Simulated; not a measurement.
**A run on NiO2 that went wrong**

Someone meant to compute NiO2 with PBEsol, plane waves and PAW and wrote this input.

```yaml
crystal:
  lattice:
    - [2.4377, -1.40705, 0.0]
    - [2.4377, 1.40705, 0.0]
    - [-1.60732, 0.0, 4.52531]
  atoms:
    - { symbol: Ni, position: [0.0, 0.0, 0.0] }
    - { symbol: O, position: [0.738, 0.738, 0.231] }
    - { symbol: O, position: [0.262, 0.262, 0.769] }
basis:
  ecutwfc: 420
kpoints:
  mp_grid: { grid: [12, 12, 6] }
hamiltonian:
  xc: pbesol
  hubbard: { sites: [{ species: O, l: f, u_eff: 4.0 }] }
scf:
  occupations: { method: gaussian, width: 0.02 }
output:
  forces: true
  stress: true
  eigenvalues: true
```

Command:

```bash
dft run input.yaml --threads 1 --pin off --max-ram 2560MiB --backend cpu --events-out ev --progress --plain --runs-dir out
```

Output, shortened:

```text
Error: inconsistent input (hamiltonian.hubbard.sites[].l, hamiltonian.hubbard.sites[].shell): the file of O doesn't list 4f, and it can't be added: PBE doesn't bind the shell 4f of the free atom, whose level lies at +1.15 eV. Type an atom or ion with it (hamiltonian.pseudopotentials.projection_atoms), take another file or name another shell
```

Task: What is wrong, and how is it cured?

Result: The fault is a Hubbard U on a shell that the atom lacks. The term needs an orbital to project on. The cure is the entry removed.

Mended input, as a difference:

```diff
 hamiltonian:
-  hubbard: { sites: [{ species: O, l: f, u_eff: 4.0 }] }
```

With the mended input the run converges and gives a pressure of -17.37 GPa, a largest force of 2.117 eV/Å, a gap on the mesh of 0.68 eV.

The mended run took 11 s on 1 thread of Oxide Virtual Turin-like Processor (Zen 5) (shared host), peak memory 0.45 GiB.